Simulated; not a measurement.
Write the native input for the program that does the following.

| Quantity | Value |
| --- | --- |
| Task | relaxation of cell and atoms |
| Functional | PBEsol |
| Potentials or basis | built-in PAW |
| Cutoff | 420 eV (not typed: the program's choice for these potentials) |
| k mesh | 7 × 7 × 7 |
| Occupations | fermi-dirac, width 0.05 eV |
| Spin | no spin polarisation |
| Target pressure | 2 GPa |
| Target pressure (GPa) | 2 |

Cu3Pt:

```
Pt Cu
1.0
     3.71000    0.00000    0.00000
     0.00000    3.71000    0.00000
     0.00000    0.00000    3.71000
Pt Cu
1 3
Cartesian
  0.0000 0.0000 0.0000
  1.8550 1.8550 0.0000
  1.8550 0.0000 1.8550
  0.0000 1.8550 1.8550
```

The input as run:

input.yaml

```yaml
crystal:
  lattice:
    - [3.71, 0.0, 0.0]
    - [0.0, 3.71, 0.0]
    - [0.0, 0.0, 3.71]
  atoms:
    - { symbol: Pt, position: [0.0, 0.0, 0.0] }
    - { symbol: Cu, position: [0.5, 0.5, 0.0] }
    - { symbol: Cu, position: [0.5, 0.0, 0.5] }
    - { symbol: Cu, position: [0.0, 0.5, 0.5] }
hamiltonian:
  xc: pbesol
  pseudopotentials: { kind: paw }
kpoints:
  mp_grid: { grid: [7, 7, 7] }
scf:
  occupations: { method: fermi_dirac, width: 0.05 }
output:
  forces: true
  stress: true
  eigenvalues: true
relax:
  f_tol: 0.01
  max_steps: 40
  cell: { stress_tol: 0.05, p_target: 2.0 }
```

Potentials or basis: built-in PAW.

Launch:

```sh
$ dft run input.yaml --threads 2 --pin off --max-ram 5632MiB --backend cpu --events-out ev --progress --plain --runs-dir out
```

Results of the run:

```
Relaxed volume                                         : 12.22 Å³/atom
Relaxed cell                                           : a = 3.656 Å, b = 3.656 Å, c = 3.656 Å, α = 90.00°, β = 90.00°, γ = 90.00°
Space group after relaxing (to 0.05 Å)                 : Pm-3m (No. 221)
Energy change on relaxing (the enthalpy is what falls) : -7.6 meV/atom
Ionic steps                                            : 5
Pressure after relaxing                                : 2.0 GPa
Band gap on the k mesh                                 : none (metal or under the smearing width)
```

Caveat: the plane-wave basis is chosen anew once the cell has moved, so the energies of steps on either side of that aren't comparable; the PAW data sets come from PBE, with cores solved anew for the run's functional, which leaves a small shift of forces and pressure.

Run time: 19 s on 2 threads of Intel(R) Xeon(R) Processor @ 2.50GHz (Skylake/Cascade Lake) (shared host), peak memory 0.4 GiB.
